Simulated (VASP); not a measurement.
VASP 6.6.1, PBE single-point calculation, AlGaAs2 (strained database structure)

INCAR

```
LWAVE = .FALSE.
NSW = 0
LCHARG = .FALSE.
GGA = PE
LASPH = .TRUE.
NBANDS = 21
LREAL = .FALSE.
NELM = 120
ISMEAR = -1
PREC = Accurate
IBRION = -1
EDIFF = 1E-7
ISIF = 2
SIGMA = 0.02
ENCUT = 520
```

KPOINTS

```
KPOINTS created by Atomic Simulation Environment
0
Gamma
8 8 8
0 0 0
```

KPOINTS_OPT

```
special points
9
Reciprocal
0.0000000000 0.0000000000 0.0000000000 1
-0.5000000000 -0.5000000000 -0.5000000000 1
-0.5000000000 -0.1875460663 -0.8124539337 1
-0.1875460663 0.1875460663 -0.5000000000 1
0.0000000000 0.0000000000 -0.5000000000 1
0.0000000000 0.3437730332 -0.3437730332 1
-0.3437730332 0.0000000000 -0.6562269668 1
-0.5000000000 0.0000000000 -0.5000000000 1
0.0364580000 -0.4817710000 -0.4817710000 1
```

POSCAR

```
Al Ga As
 1.0000000000000000
     1.9208875855747385    1.1090249646145849    6.2666680296999999
    -1.9208875855747385    1.1090249646145849    6.2666680296999999
     0.0000000000000000   -2.2180499292291698    6.2666680296999999
 Al  Ga  As
   1   1   2
Cartesian
  0.0000000000000000 -0.0000000000000002 18.7946185115047975
 -0.0000000000000000  0.0000000000000001  9.4025138032084143
 -0.0000000000000000  0.0000000000000000  2.3487297853486608
  0.0000000000000000  0.0000000000000000 11.7541659022972205
```

VASP ran with the recommended PBE PAW datasets (26 valence electrons in the cell).

Command

```
mpirun -np 1 vasp_std
```

From OUTCAR

```
k-points           NKPTS =     65   k-points in BZ     NKDIM =     65   number of bands    NBANDS=     21

   NELECT =      26.0000    total number of electrons

   dimension x,y,z NGX =    50 NGY =   50 NGZ =   50
   dimension x,y,z NGXF=   100 NGYF=  100 NGZF=  100

  energy-cutoff  :      520.00
  volume of cell :       80.10
      direct lattice vectors                 reciprocal lattice vectors
     1.920887586  1.109024965  6.266668030     0.260296336  0.150282160  0.053191478
    -1.920887586  1.109024965  6.266668030    -0.260296336  0.150282160  0.053191478
     0.000000000 -2.218049929  6.266668030     0.000000000 -0.300564319  0.053191478

 k-points in reciprocal lattice and weights: KPOINTS created by Atomic Simulation Env
   0.00000000  0.00000000  0.00000000       0.002
   0.12500000  0.00000000  0.00000000       0.012
   0.25000000  0.00000000  0.00000000       0.012
   0.37500000  0.00000000  0.00000000       0.012
   0.50000000  0.00000000  0.00000000       0.006
   0.12500000  0.12500000  0.00000000       0.012
   0.25000000  0.12500000  0.00000000       0.023
   0.37500000  0.12500000  0.00000000       0.023
   ...

 E-fermi :   5.5451

 k-point     1 :       0.0000    0.0000    0.0000
  band No.  band energies     occupation
      1      -9.8122      2.00000
      2      -9.7294      2.00000
      3      -9.7294      2.00000
      4      -9.6352      2.00000
      5      -9.6352      2.00000
      6      -8.0814      2.00000
      7      -6.0932      2.00000
      8      -1.6849      2.00000
      9       3.9239      2.00000
     10       3.9239      2.00000
     11       5.0645      2.00000
     12       5.0856      2.00000
     13       5.0856      2.00000
     14       6.6972      0.00000
     15       7.7603      0.00000
     16       9.1889      0.00000
     17       9.1889      0.00000
     18       9.1986      0.00000
     19       9.7539      0.00000
     20       9.7539      0.00000
     21      12.9596      0.00000

 k-point     2 :       0.1250    0.0000    0.0000
  band No.  band energies     occupation
      1      -9.8126      2.00000
      2      -9.7376      2.00000
      3      -9.7233      2.00000
      4      -9.6387      2.00000
      5      -9.6347      2.00000
      6      -7.8972      2.00000
      7      -5.9794      2.00000
      8      -1.5344      2.00000
      9       2.7485      2.00000
     10       3.6616      2.00000
     11       3.7015      2.00000
     12       4.6570      2.00000
     13       4.7740      2.00000
     14       7.7250      0.00000
     15       8.5345      0.00000
     16       8.9438      0.00000
     17       9.5795      0.00000
     18       9.8015      0.00000
     19       9.9499      0.00000
     20      10.3593      0.00000
     21      13.4044      0.00000

 k-point     3 :       0.2500    0.0000    0.0000
  band No.  band energies     occupation
      1      -9.8235      2.00000
      2      -9.7445      2.00000
      3      -9.7098      2.00000
      4      -9.6466      2.00000
      5      -9.6322      2.00000
      6      -7.3729      2.00000
      7      -5.6938      2.00000
      8      -1.2121      2.00000
      9       1.1481      2.00000
     10       1.7295      2.00000
     11       3.2745      2.00000
     12       3.8912      2.00000
     13       3.9529      2.00000
     14       7.6950      0.00000
     15       8.3072      0.00000
     16       9.3289      0.00000
     17      10.8415      0.00000
     18      10.9332      0.00000
     19      11.3383      0.00000
     20      11.8479      0.00000
     21      12.7669      0.00000

 k-point     4 :       0.3750    0.0000    0.0000
  band No.  band energies     occupation
      1      -9.8433      2.00000
      2      -9.7396      2.00000
      3      -9.6986      2.00000
      4      -9.6539      2.00000
      5      -9.6273      2.00000
      6      -6.6016      2.00000
      7      -5.4817      2.00000
      8      -1.3143      2.00000
      9       0.1221      2.00000
     10       0.7911      2.00000
     11       2.8342      2.00000
     12       2.9637      2.00000
     13       3.2850      2.00000
     14       7.3433      0.00000
     15       7.8528      0.00000
     16       9.8154      0.00000
     17      10.8941      0.00000
     18      11.4171      0.00000
     19      11.7166      0.00000
     20      12.9310      0.00000
     21      12.9800      0.00000

 k-point     5 :       0.5000    0.0000    0.0000
  band No.  band energies     occupation
      1      -9.8524      2.00000
      2      -9.7363      2.00000
      3      -9.6948      2.00000
      4      -9.6566      2.00000
      5      -9.6243      2.00000
      6      -5.9089      2.00000
      7      -5.7118      2.00000
      8      -1.4778      2.00000
      9      -0.6377      2.00000
     10       1.5316      2.00000
     11       1.7838      2.00000
     12       2.8859      2.00000
     13       3.0322      2.00000
     14       7.3020      0.00000
     15       7.5394      0.00000
     16      10.3317      0.00000
     17      10.4102      0.00000
     18      11.5962      0.00000
     19      12.0400      0.00000
     20      12.0926      0.00000
     21      12.7291      0.00000

 k-point     6 :       0.1250    0.1250    0.0000
  band No.  band energies     occupation
      1      -9.8128      2.00000
      2      -9.7377      2.00000
      3      -9.7233      2.00000
      4      -9.6387      2.00000
      5      -9.6347      2.00000
      6      -7.8819      2.00000
      7      -6.0189      2.00000
      8      -1.4666      2.00000
      9       2.8739      2.00000
     10       3.3855      2.00000
     11       3.5904      2.00000
     12       4.8466      2.00000
     13       4.8475      2.00000
     14       7.5909      0.00000
     15       8.3105      0.00000
     16       9.5084      0.00000
     17       9.5479      0.00000
     18       9.5680      0.00000
     19       9.9340      0.00000
     20      10.4927      0.00000
     21      13.2645      0.00000

 k-point     7 :       0.2500    0.1250    0.0000
  band No.  band energies     occupation
      1      -9.8186      2.00000
      2      -9.7444      2.00000
      3      -9.7139      2.00000
      4      -9.6436      2.00000
      5      -9.6339      2.00000
      6      -7.5141      2.00000
      7      -5.8443      2.00000
      8      -1.1828      2.00000
      9       1.7187      2.00000
     10       2.0933      2.00000
     11       3.0956      2.00000
     12       3.7594      2.00000
     13       4.5697      2.00000
     14       8.3452      0.00000
     15       8.8965      0.00000
     16       9.1536      0.00000
     17       9.4169      0.00000
     18      10.3964      0.00000
     19      10.9451      0.00000
     20      11.9100      0.00000
     21      12.4790      0.00000

 k-point     8 :       0.3750    0.1250    0.0000
  band No.  band energies     occupation
      1      -9.8343      2.00000
      2      -9.7427      2.00000
      3      -9.7032      2.00000
      4      -9.6496      2.00000
      5      -9.6315      2.00000
      6      -6.8509      2.00000
      7      -5.5761      2.00000
      8      -1.1068      2.00000
      9       0.6895      2.00000
     10       0.9381      2.00000
     11       2.5213      2.00000
     12       2.6521      2.00000
     13       3.7755      2.00000
     14       8.4231      0.00000
     15       8.8027      0.00000
     16       9.4417      0.00000
     17      10.4230      0.00000
     18      10.6289      0.00000
     19      11.3007      0.00000
     20      11.9519      0.00000
     21      13.1985      0.00000

 k-point     9 :       0.5000    0.1250    0.0000
  band No.  band energies     occupation
      1      -9.8478      2.00000
      2      -9.7376      2.00000
      3      -9.6975      2.00000
      4      -9.6535      2.00000
      5      -9.6281      2.00000
      6      -6.0520      2.00000
      7      -5.5606      2.00000
      8      -1.4500      2.00000
      9      -0.3806      2.00000
     10       1.2401      2.00000
     11       1.7415      2.00000
     12       2.6047      2.00000
     13       2.8314      2.00000
     14       8.2286      0.00000
     15       8.6571      0.00000
     16       9.5666      0.00000
     17      10.0713      0.00000
     18      10.7171      0.00000
     19      11.8733      0.00000
     20      13.2152      0.00000
     21      13.5651      0.00000

 ...

  Total        7.7502967      7.7502967      7.7737331      0.0000000     -0.0000000      0.0000000
  in kB      155.0235576    155.0235576    155.4923389      0.0000000     -0.0000000      0.0000000
  external PRESSURE =     155.1798180 kB  Pullay stress =       0.0000000 kB

 POSITION                                       TOTAL-FORCE (eV/Angst)
 -----------------------------------------------------------------------------------
      0.00000      0.00000     18.79462         0.000000      0.000000      0.021809
      0.00000      0.00000      9.40251         0.000000      0.000000     -0.020719
      0.00000      0.00000      2.34873         0.000000     -0.000000     -0.065012
      0.00000      0.00000     11.75417         0.000000     -0.000000      0.063921
 -----------------------------------------------------------------------------------
    total drift:                               -0.000000      0.000000     -0.000291

  FREE ENERGIE OF THE ION-ELECTRON SYSTEM (eV)
  ---------------------------------------------------
  free  energy   TOTEN  =       -17.0451090936 eV

  energy  without entropy=      -17.0451090936  energy(sigma->0) =      -17.04510909
```

The gap between bands v and c is 1.17 eV. The least direct gap is 1.61 eV. The pressure is 15.5 GPa and the largest force is 0.07 eV/Å.

Band v is the last that the valence electrons fill when counted band by band, and c is the next.

The run took about 5.3 min on one core of a shared host (Intel Xeon Platinum 8488C) and held 0.43 GiB at most.
